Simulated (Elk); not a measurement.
PrAg (Pm-3m), DFT, PBE+U, all-electron APW+lo, Dirac cores, scalar-relativistic bands in Elk 11.2.3 with local patches.

Command: `OMP_NUM_THREADS=1 elk`

```
tasks
  0

xctype
  20

rgkmax
  7.5

gmaxvr
  14.0

lmaxapw
  9

lmaxo
  7

lmaxi
  2

nrmtscf
  1.5

nempty
  14

epspot
  1e-06

epsengy
  1e-05

maxscl
  160

lradstp
  4

swidth
  0.0011025

reducebf
  0.5

spinpol
  .true.

sppath
  './'

avec
  7.14316475109 0.00000000000 0.00000000000
  0.00000000000 7.14316475109 0.00000000000
  0.00000000000 0.00000000000 7.14316475109

atoms
  2
  'Pr.in'
  1
  0.500000000000 0.500000000000 0.500000000000   0.00000 0.00000 -0.50000
  'Ag.in'
  1
  0.000000000000 0.000000000000 0.000000000000   0.00000 0.00000 0.00000

ngridk
  9 9 9

dft+u
  1 1
  1 3 0.242546 0.022050
```

How does this run end?

The run did not converge.
```
┌─────────────────────────────────┐
│ Elk code version 11.2.3 started │
└─────────────────────────────────┘

[remarks of the patched build are left out]
┌──────────────────┐
│ Current task : 0 │
└──────────────────┘

Info(findsymcrys): atomic basis shift (lattice) :
  0.5000000000      0.5000000000      0.5000000000
See GEOMETRY.OUT for new atomic positions

Warning(linengy): could not find 2 linearisation energies in s.c. loop 69

Warning(gndstate): failed to reach self-consistency after 160 loops

[remarks of the patched build are left out]
┌──────────────────┐
│ Elk code stopped │
└──────────────────┘

--- INFO.OUT, end ---
1                    :   -2.817774548
  species : 2 (Ag)
   atom 1                    :  -0.4418322617E-01
 total in muffin-tins        :   -2.861957775
 total moment                :   -3.150044494

RMS change in Kohn-Sham potential (target) :   0.1280285109E-04 (  0.1000000000E-05)
Absolute change in total energy (target)   :   0.9130914805E-04 (  0.1000000000E-04)

┌───────────────────┐
│ Loop number : 160 │
└───────────────────┘

Reached self-consistent loops maximum

Energies :
 Fermi                       :     0.26226003393791
 sum of occupied eigenvalues :     -8881.9558124474
 electron kinetic            :      15504.669213492
 core electron kinetic       :      15218.287639496
 Coulomb                     :     -29698.612768575
 Coulomb potential           :     -23908.249724228
 nuclear-nuclear             :     -1441.3610959344
 electron-nuclear            :     -32638.233514986
 Hartree                     :      4380.9818423461
 Madelung                    :     -17744.487906461
 xc potential                :     -478.24414768069
 xc effective B-field        :    -0.13115212915109
 external B-field            :      0.0000000000000
 exchange                    :     -360.62185357017
 correlation                 :     -5.7841644349531
 DFT+U                       :     0.28914576064685
 electron entropic           :    -0.33237751081071E-03
 total energy                :     -14560.060759705
 (external B-field energy excluded from total)

Density of states at Fermi energy :    87.06890983
 (states/Hartree/unit cell)

Estimated indirect band gap :   0.8743403461E-03
 from k-point 30 to k-point 30
Estimated direct band gap   :   0.8743403461E-03
 at k-point 30

Charges :
 core                        :    74.00000000
 valence                     :    32.00000000
 interstitial                :    3.107771083
 muffin-tins (core leakage)
  species : 1 (Pr)
   atom 1                    :    56.91258592     (  0.1035328646E-03)
  species : 2 (Ag)
   atom 1                    :    45.97964300     ( -0.1153545206E-05)
 total in muffin-tins        :    102.8922289
 total calculated charge     :    105.9997939
 total charge                :    106.0000000
 error                       :   0.2060900747E-03

Moments :
 interstitial                :  -0.2880689589
 muffin-tins
  species : 1 (Pr)
   atom 1                    :   -2.817747829
  species : 2 (Ag)
   atom 1                    :  -0.4417952450E-01
 total in muffin-tins        :   -2.861927353
 total moment                :   -3.149996312

┌──────────────────────────────┐
│ Self-consistent loop stopped │
└──────────────────────────────┘

Warning : core states of species 1 leak from the muffin-tin :   0.1035328646E-03

Warning : forces or DFT+U at lmaxo under 8 : 7

Wrote STATE.OUT
```

The Elk run behind this (2 atoms in its input) lasted 7.8 min of wall time on one thread of Arm Neoverse V2. The host was shared, so the time is rough.
